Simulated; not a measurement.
# Cr2CdSe4 (Fd-3m): energies of magnetic orders

The task here is to estimate one member of a computed series from the others.

Computed with an electronic-structure code (DFT PBE, scalar-relativistic, plane waves, PAW, unless a step's input says otherwise).

## The structure to begin with

Symmetry: Fd-3m, No. 227, cubic system. Conventional cell: a = 10.858 Å, b = 10.858 Å, c = 10.858 Å, α = 90.00°, β = 90.00°, γ = 90.00°. Around Cr (site symmetry -3m) lie 6 Se at 2.56 Å. Around Cd (site symmetry -43m) lie 4 Se at 2.64 Å. Se (site symmetry 3m) has 3 Cr at 2.56 Å and 1 Cd at 2.64 Å as nearest neighbours.

Coordinates:

```
Cr Cd Se
1.0
     0.00000    5.42898    5.42898
     5.42898    0.00000    5.42898
     5.42898    5.42898    0.00000
Cr Cd Se
4 2 8
Direct
  0.62500 0.62500 0.62500
  0.12500 0.62500 0.62500
  0.62500 0.62500 0.12500
  0.62500 0.12500 0.62500
  0.00000 0.00000 0.00000
  0.25000 0.25000 0.25000
  0.39057 0.39057 0.39057
  0.42170 0.85943 0.85943
  0.39057 0.39057 0.82830
  0.85943 0.42170 0.85943
  0.82830 0.39057 0.39057
  0.85943 0.85943 0.85943
  0.39057 0.82830 0.39057
  0.85943 0.85943 0.42170
```

This cell comes from an earlier session at PBE: 22.859 Å³/atom at 0.01 GPa, on a 4×4×4 mesh.

Set-up of the first run:

Contents of input.yaml:

```yaml
crystal:
  lattice:
    - [0.0, 5.4289827453, 5.4289827453]
    - [5.4289827453, 0.0, 5.4289827453]
    - [5.4289827453, 5.4289827453, 0.0]
  atoms:
    - { symbol: Cr, position: [0.625, 0.625, 0.625], spin: 3.0 }
    - { symbol: Cr, position: [0.125, 0.625, 0.625], spin: 3.0 }
    - { symbol: Cr, position: [0.625, 0.625, 0.125], spin: 3.0 }
    - { symbol: Cr, position: [0.625, 0.125, 0.625], spin: -3.0 }
    - { symbol: Cd, position: [0.0, 0.0, 0.0] }
    - { symbol: Cd, position: [0.25, 0.25, 0.25] }
    - { symbol: Se, position: [0.3905671916, 0.3905671916, 0.3905671916] }
    - { symbol: Se, position: [0.4217015749, 0.8594328084, 0.8594328084] }
    - { symbol: Se, position: [0.3905671916, 0.3905671916, 0.8282984251] }
    - { symbol: Se, position: [0.8594328084, 0.4217015749, 0.8594328084] }
    - { symbol: Se, position: [0.8282984251, 0.3905671916, 0.3905671916] }
    - { symbol: Se, position: [0.8594328084, 0.8594328084, 0.8594328084] }
    - { symbol: Se, position: [0.3905671916, 0.8282984251, 0.3905671916] }
    - { symbol: Se, position: [0.8594328084, 0.8594328084, 0.4217015749] }
basis:
  ecutwfc: 420
  ecutrho_ratio: 4
kpoints:
  mp_grid: { grid: [4, 4, 4] }
hamiltonian:
  xc: pbe
scf:
  occupations: { method: gaussian, width: 0.05 }
  lower_state_search: "off"
output:
  forces: true
  stress: true
  eigenvalues: true
  populations: true
magnetization:
  spin_polarized: true
```

The run is started by

```console
$ dft run input.yaml --threads 4 --pin off --max-ram 10240MiB --backend cpu --events-out ev --progress --plain --runs-dir out
```

Steps of the session up to this table: Ferrimagnetic, in the cell as typed; Antiferromagnetic, in the cell as typed; No spin polarisation.

One table of the session follows, with a row left open; its other results are not shown here.

```
                                  order  above the lowest (meV/atom)  largest moment (μB)  gap on the mesh (eV)
                          ferromagnetic                          0.0                 2.86                  0.40
    ferrimagnetic, in the cell as typed                         12.6                 2.82                  0.73
antiferromagnetic, in the cell as typed                            ?                    ?                     ?
                   no spin polarisation                        445.4                 0.00                  0.00
```

Estimate the missing values for antiferromagnetic, in the cell as typed.

The run gave: above the lowest (meV/atom): 16.8; largest moment (μB): 2.77; gap on the mesh (eV): 0.76. In the column «above the lowest (meV/atom)» it lies between ferrimagnetic, in the cell as typed (12.6) and no spin polarisation (445.4).

The first row is the run of the earlier session that started with parallel moments (-5270.0303 eV/atom).

Limits of these values: Only these orders were tried, at zero temperature; the one found in experiment may not be among them.

Wall times with 14 atoms in the input, where recorded: PBE single point (3 runs), 13 to 89 s each; PBE cell relaxation, 3.4 min. They ran on 4 threads of AMD EPYC (Zen 3). Each time covers all that its run computed. The hosts were shared, and the program was a development build.
